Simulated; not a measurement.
## NaTaO3 — 181Ta nuclear quadrupole resonance

Cell: a computed structure from the Materials Project (it need not be an observed phase), atoms as given.

```cif
data_NaTaO3
_symmetry_space_group_name_H-M 'Fd-3m:1'
_symmetry_Int_Tables_number 227
_cell_length_a 10.4976
_cell_length_b 10.4976
_cell_length_c 10.4976
_cell_angle_alpha 90.000
_cell_angle_beta 90.000
_cell_angle_gamma 90.000
loop_
_atom_site_label
_atom_site_type_symbol
_atom_site_symmetry_multiplicity
_atom_site_Wyckoff_symbol
_atom_site_fract_x
_atom_site_fract_y
_atom_site_fract_z
Na Na 16 c 0.6250 0.3750 0.8750
Ta Ta 16 d 0.1250 0.1250 0.6250
O O 48 f 0.1949 0.5000 0.0000
```

One atom of each set is listed; the run and its k-mesh use a cell of 20 atoms with edges of 7.42, 7.42, 7.42 Å.

The numbers come from a DFT calculation (PBE, plane waves and PAW, scalar-relativistic, 420 eV cutoff, Γ-centred 4×4×4 k-points, Fermi–Dirac smearing 0.02 eV).

181Ta: I = 7/2, Q = 3170 mb (year-2017 value). Static lattice, zero field.

Task: Predict the zero-field 181Ta lines of each site.

Result: For I = 7/2 and η = 0 the lines are |C_Q|/14 times 1, 2 and 3; η shifts the lowest up most.

| site | atoms | V_zz (10²¹ V/m²) | C_Q (MHz) | η | line frequencies (MHz) |
| --- | --- | --- | --- | --- | --- |
| Ta | 4 | 10.91 | 836 | 0.00 | 59.7, 119.5, 179.2 |

An axis of threefold or higher order runs through Ta, so V_zz lies along it and η is zero.

Without spin–orbit coupling the gradients at and beside Ta can be off by some per cent, at some sites by more. With these PAW files V_zz is typically within 2 to 3 % of all-electron values, but misses above 10 % occur on Ta.

Timing: a run of the calculation behind this (20 atoms in its input) took 21 s (wall time) on one thread of Arm Neoverse V2. Launch command: `dft run input.yaml --threads 1 --pin off --max-ram 2560MiB --backend cpu --events-out ev --progress --plain --runs-dir out`. The host was shared, and the program was a development build.
